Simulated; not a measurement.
The system is BaSbPt.

```xyz
3
Lattice="4.5680 0.0000 0.0000 -2.2840 3.9560 0.0000 0.0000 0.0000 4.9864" Properties=species:S:1:pos:R:3 pbc="T T T"
Pt    0.0000    2.6373    2.4932
Ba    0.0000    0.0000    0.0000
Sb    2.2840    1.3187    2.4932
```

The cell comes from a database or a generator and needn't be the stable form of this composition.

```yaml
Program: an electronic-structure code
Task: single point
Functional: PBE
Potentials_or_basis: built-in PAW
Cutoff: "420 eV (not typed: the program's choice for these potentials)"
k_mesh: 7 × 7 × 6
Occupations: fermi-dirac, width 0.05 eV
Spin: no spin polarisation
```

On this cell: pressure 0.9 GPa; largest force under 0.003 eV/Å; band gap on the k mesh none (metal or under the smearing width).

The same run follows on a disturbed copy (atoms moved at random, drawn with an rms of 0.05 Å):

```
Pt Ba Sb
1.0
     4.56800    0.00000    0.00000
    -2.28400    3.95600    0.00000
     0.00000    0.00000    4.98641
Pt Ba Sb
1 1 1
Direct
  0.32821 0.67562 0.51576
  0.98858 0.98754 0.99854
  0.66288 0.31728 0.49762
```

Q: What does the disturbed cell give?

A: The energy (extrapolated to zero smearing) moves by +20.7 meV/atom; pressure 1.3 GPa; largest force 1.012 eV/Å; band gap on the k mesh none (metal or under the smearing width).

Forces on the atoms (eV/Å):
```
Pt   0.395 -0.920 -0.071
Ba   0.052  0.011  0.061
Sb  -0.447  0.908  0.010
```

Stress tensor (GPa, compression positive):
```
 0.19  0.78  0.05
 0.78  3.66 -0.12
 0.05 -0.12  0.01
```

Of two timed runs behind this (PBE single point; inputs of 3 atoms), the shorter needed 5.2 s of wall time and the longer 17 s, on 2 threads of Arm Neoverse V2. Launch command: `dft run input.yaml --threads 2 --pin off --max-ram 5120MiB --backend cpu --events-out ev --progress --plain --runs-dir out`. The hosts were shared, and the program was a development build.
